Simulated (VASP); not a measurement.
Li2Se:

```xyz
3
Lattice="0.0000 3.0025 3.0025 3.0025 0.0000 3.0025 3.0025 3.0025 0.0000" Properties=species:S:1:pos:R:3 pbc="T T T"
Se    0.0000    0.0000    0.0000
Li    4.5038    4.5038    4.5038
Li    1.5012    1.5012    1.5012
```

```yaml
Program: VASP 6.6.1
Task: relaxation of cell and atoms
Functional: vdW-DF2
Potentials_or_basis: VASP PAW PBE potentials, release 64 (Se, Li_sv)
Cutoff: 600 eV
k_mesh: 8 × 8 × 8
Occupations: fermi-dirac, width 0.05 eV
Spin: no spin polarisation
```

At the start: pressure 1.4 GPa; volume 18.05 Å³/atom.

Task: How do energy, volume and symmetry change on relaxing?

Result: Over 3 steps the energy falls by 3.2 meV/atom and the volume is 18.83 Å³/atom (+4.4 %); space group Fm-3m (No. 225, to 0.05 Å).

Step by step:
| step | energy change (eV) | largest force (eV/Å) | pressure (GPa) | volume (Å³) |
| --- | --- | --- | --- | --- |
| 1 | 0.0000 | 0.0000 | 1.41 | 54.14 |
| 2 | -0.0078 | 0.0000 | 0.60 | 55.39 |
| 3 | -0.0097 | 0.0000 | -0.05 | 56.49 |

Final structure:
```yaml
crystal:
  lattice:
    - [0.00000, 3.04548, 3.04548]
    - [3.04548, 0.00000, 3.04548]
    - [3.04548, 3.04548, 0.00000]
  atoms:
    - { symbol: Se, position: [0.00000, 0.00000, 0.00000] }
    - { symbol: Li, position: [0.75000, 0.75000, 0.75000] }
    - { symbol: Li, position: [0.25000, 0.25000, 0.25000] }
```

Caveat: the cutoff is under 1.25 times the usual one of these potentials, so pressure, stress and relaxed cells hold a basis-set (Pulay) error; the PAW data sets were made with another functional, which shifts forces and pressure a little.

The vdW-DF2 cell relaxation behind this (3 atoms in its input) took 2 min on one MPI rank of AMD EPYC 9R45 (Zen 5). Launch command: `mpirun -np 1 vasp_std > vasp.out`. The host was shared with other jobs.
